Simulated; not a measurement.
HgO: zone-centre modes at 6 GPa

All numbers below come from DFT PBE, scalar-relativistic, plane waves, PAW. Cutoff 420 eV, 9×9×4 k-points (Γ-centred), fixed occupations. No spin polarisation. Phonons by linear response, acoustic sum rule imposed.

The cell, relaxed at 6 GPa:
```
CELL_PARAMETERS angstrom
3.54512 0.00000 0.00000
-1.77256 3.07016 0.00000
0.00000 0.00000 8.67116
ATOMIC_POSITIONS crystal
Hg 0.25448 0.25448 0.50000
Hg 0.00000 0.74552 0.16667
Hg 0.74552 0.00000 0.83333
O 0.52282 0.52282 0.00000
O 0.00000 0.47718 0.66667
O 0.47718 0.00000 0.33333
```

Spin–orbit coupling is left out, which can shift energies with elements as heavy as these. Other phases may be more stable at this pressure.

(1) Is this structure stable against zone-centre distortions?

(2) List the optical modes at Γ without the LO field (i marks imaginary ones).

Results:

(1) Yes, at Γ: no optical mode is imaginary. Strains and other wave vectors aren't tested by this run.

(2)
| frequency (meV) | degeneracy | IR intensity of the level ((D/Å)²/amu) |
| --- | --- | --- |
| 5.1 | 1 | 0.07 |
| 6.7 | 2 | 0.00 |
| 7.4 | 1 | 0.00 |
| 13.6 | 2 | 0.02 |
| 18.5 | 1 | 4.34 |
| 20.2 | 2 | 11.96 |
| 44.7 | 1 | 0.00 |
| 52.2 | 2 | 11.41 |
| 66.4 | 1 | 24.90 |
| 68.4 | 2 | 7.32 |

This form isn't the usual stable structure of the compound at low pressure.

Cost: the PBE phonon run behind this took 6.4 min of wall time on 2 threads (processor not recorded). The program was a development build.
